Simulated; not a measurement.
## EuZn2P2 under changes of volume

One of the cells (19.771 Å³/atom); the others are scaled copies at fixed shape and fractional positions:

```xyz
5
Lattice="4.0642 0.0000 0.0000 -2.0321 3.5197 0.0000 0.0000 0.0000 6.9107" Properties=species:S:1:pos:R:3 pbc="T T T"
Eu    0.0000    0.0000    0.0000
Zn    0.0000    2.3465    4.3818
Zn    2.0321    1.1732    2.5289
P     0.0000    2.3465    1.8675
P     2.0321    1.1732    5.0432
```

The cell is a database's computed one.

- Program: an electronic-structure code
- Functional: PBE
- Potentials or basis: JTH PAW
- Cutoff: 1080 eV (not typed: the program's choice for these potentials)
- k mesh: 8 × 8 × 4
- Occupations: fermi-dirac, width 0.05 eV
- Spin: collinear spin, ferromagnetic start
- Starting moments: [7.0, 0.0, 0.0, 0.0, 0.0] μB

```tsv
volume (Å³/atom)	energy over the lowest point (meV/atom)	pressure (GPa)	largest force (eV/Å)
18.585	19.15	5.3	0.397
18.980	8.51	3.4	0.327
19.376	2.28	1.7	0.263
19.771	0.00	0.2	0.204
20.167	1.25	-1.1	0.150
20.562	?	?	?
20.957	12.86	-3.4	0.054
```

Q: What does the run at 20.562 Å³/atom give?

A: Energy over the lowest point 5.66 meV/atom; pressure -2.4 GPa; largest force 0.100 eV/Å.

Worked out: A Birch-Murnaghan fit of order 3 (a polynomial in V^(-2/3)) to the other rows has its minimum at 19.82 Å³/atom with B0 = V·E''(V) = 71 GPa and B' = 4.6 at fixed shape and positions, which overstates the stiffness. It gives 5.65 meV/atom at 20.562 Å³/atom, against the run's 5.66, and -dE/dV = -2.4 GPa, against -2.4.

Energies are extrapolated to zero smearing.

Caveats: a cell with one magnetic atom can't hold antiferromagnetic order, which such compounds often take; without U or exact exchange the f levels are misplaced, which can close gaps and shift moments and volumes.

Timing: 7 timed runs behind this (PBE single point; inputs of 5 atoms) took 48 to 61 s of wall time each (median 54 s), on 2 threads of Arm Neoverse V1. Launch command: `dft run input.yaml --threads 2 --pin off --max-ram 5120MiB --backend cpu --events-out ev --progress --plain --runs-dir out`. The hosts were shared, and the program was a development build.
